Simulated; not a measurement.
Crystal: TaRu.

```xyz
2
Lattice="3.1870 0.0000 0.0000 0.0000 3.1870 0.0000 0.0000 0.0000 3.1870" Properties=species:S:1:pos:R:3 pbc="T T T"
Ta    1.5935    1.5935    1.5935
Ru    0.0000    0.0000    0.0000
```

* Program: an electronic-structure code
* Task: relaxation of cell and atoms
* Functional: revPBE
* Dispersion: D3(BJ)
* Potentials or basis: built-in PAW
* Cutoff: 420 eV (not typed: the program's choice for these potentials)
* k mesh: 8 × 8 × 8
* Occupations: fermi-dirac, width 0.05 eV
* Spin: no spin polarisation

At the start: volume 16.19 Å³/atom.

Task: How do energy, volume and symmetry change on relaxing?

Result: It ends after 5 steps and the volume is 15.41 Å³/atom (-4.8 %); space group Pm-3m (No. 221, to 0.05 Å).

The path:
```tsv
step	energy change (eV)	largest force (eV/Å)	volume (Å³)
1	0.0000	0.0000	32.37
2	-0.0596	0.0000	31.06
3	-0.0613	0.0000	30.80
4	-0.0613	0.0000	30.82
5	-0.0605	0.0000	30.82
```

Final structure:
```
Ta Ru
1.0
     3.13539    0.00000    0.00000
     0.00000    3.13539    0.00000
     0.00000    0.00000    3.13539
Ta Ru
1 1
Direct
  0.50000 0.50000 0.50000
  0.00000 0.00000 0.00000
```

Caveat: the plane-wave basis is chosen anew once the cell has moved, so the energies of steps on either side of that aren't comparable; pairwise dispersion overbinds metals, which lowers pressure and volume; the PAW data sets come from PBE, with cores solved anew for the run's functional, which leaves a small shift of forces and pressure.

Cost: the revPBE+D3(BJ) cell relaxation behind this (2 atoms in its input) took 5.1 s of wall time on 2 threads of Arm Neoverse V1, with a peak memory of 0.31 GiB. The command was `dft run input.yaml --threads 2 --pin off --max-ram 5632MiB --backend cpu --events-out ev --progress --plain --runs-dir out`. The host was shared, so the time is rough. The program was a development build.
